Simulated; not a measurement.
## CdF2: excitons and shallow donors from band masses and screening

These are results of DFT PBE+D3(BJ), scalar-relativistic, plane waves, PAW, not measurements.

Plane waves to 420 eV, a k mesh through Γ of 8×8×8 on the computed 3-atom cell and Gaussian smearing (0.02 eV); no spin polarisation.

Relaxed cell: Fm-3m, a = 5.444 Å, b = 5.444 Å, c = 5.444 Å, α = 90.00°, β = 90.00°, γ = 90.00°, 3 atoms in the primitive cell.

The calculation gives a Kohn–Sham gap of 2.99 eV, an electron mass of 0.381 mₑ and a hole mass of 2.74 mₑ (harmonic means over x, y, z and over the bands degenerate at each edge), and ε∞ = 2.95 (independent particles, mean of the diagonal). The masses depend on direction at the band edges, which the isotropic model averages.

Task: Estimate the binding energy and radius of a Wannier–Mott exciton and of a shallow donor, and say whether the hydrogenic model can hold.

Result: The reduced mass is μ = mₙmₕ/(mₙ + mₕ) = 0.335 mₑ, with mₙ and mₕ the band masses. With E_b = 13.606 eV × μ/ε² and a = 0.529 Å × ε/μ (μ in mₑ) the exciton has E_b = 524 meV and a = 4.7 Å. For a donor μ is the electron mass: 597 meV and 4.1 Å. The radius isn't large against the shortest lattice vector (3.85 Å), so the continuum picture is doubtful and the numbers are only a scale. In a polar crystal the ions screen too, so a state bound more weakly than an optical phonon feels the larger static constant, which lowers the energy and widens the orbit. The other way, the small Kohn–Sham gap and the missing local fields make ε∞ too large and the masses tend to be too light, which underbinds. The edges lie at different points of the zone, so the exciton is indirect.

Time and hardware: 3 of the runs behind this (inputs of 3 atoms) took 1.6 to 18 s of wall time each, on one thread of Arm Neoverse V2. Among them: PBE+D3(BJ) single point, 18 s. Launch command: `dft run input.yaml --threads 1 --pin off --max-ram 2560MiB --backend cpu --events-out ev --progress --plain --runs-dir out`. The hosts were shared, so the times are rough. The program was a development build.
